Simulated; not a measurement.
An input for the program (LaS):

Contents of input.yaml:

```yaml
crystal:
  lattice:
    - [0.0, 2.927, 2.927]
    - [2.927, 0.0, 2.927]
    - [2.927, 2.927, 0.0]
  atoms:
    - { symbol: La, position: [0.0, 0.0, 0.0] }
    - { symbol: S, position: [0.5, 0.5, 0.5] }
hamiltonian:
  xc: lda
  pseudopotentials: { kind: nc }
kpoints:
  mp_grid: { grid: [8, 8, 8] }
scf:
  occupations: { method: tetrahedron_uncorrected }
  n_extra_bands: 6
output:
  forces: true
  stress: true
  eigenvalues: true
  dos: { projected: false, de: 0.05, nscf_kmesh: { grid: [12, 12, 12] } }
```

Potentials or basis: NC.

Launch:

```sh
$ dft run input.yaml --threads 1 --pin off --max-ram 2560MiB --backend cpu --events-out ev --progress --plain --runs-dir out
```

Task: What does the program do with it?

Result: The run stopped without a result. It printed:

Output:

```text
Error: no pseudopotential record for La at <dir> Nothing was run.
  By this build's list the table `kind: nc`, `accuracy: standard` of `hamiltonian.pseudopotentials` has no La in this build's library.
Fix: take La from another table that serves this run, or name a record of your own for La alone.
  `kind`, and `accuracy` or `source` (`level` with this project's own files alone, `core` of norm-conserving files with no table named), under `hamiltonian.pseudopotentials` apply to every element of the deck. For LDA this build's library has files of La, which may not all serve this run, under
    kind: paw      source: jth
  To change La alone, name a record of the deck's `kind` under `hamiltonian.pseudopotentials.paw`, as `La: <path>` (`python -m dft.pseudopotential add <file.upf> <file.paw>` makes one from a UPF file).
  `python` is the interpreter of the environment that holds the engine's wheel, or a checkout's `.venv/bin/python`.
```

Cost: the run behind this (2 atoms in its input) lasted 0.04 s of wall time on one thread of Arm Neoverse V1, with a peak memory of 0.064 GiB. The host was shared, and the program was a development build.
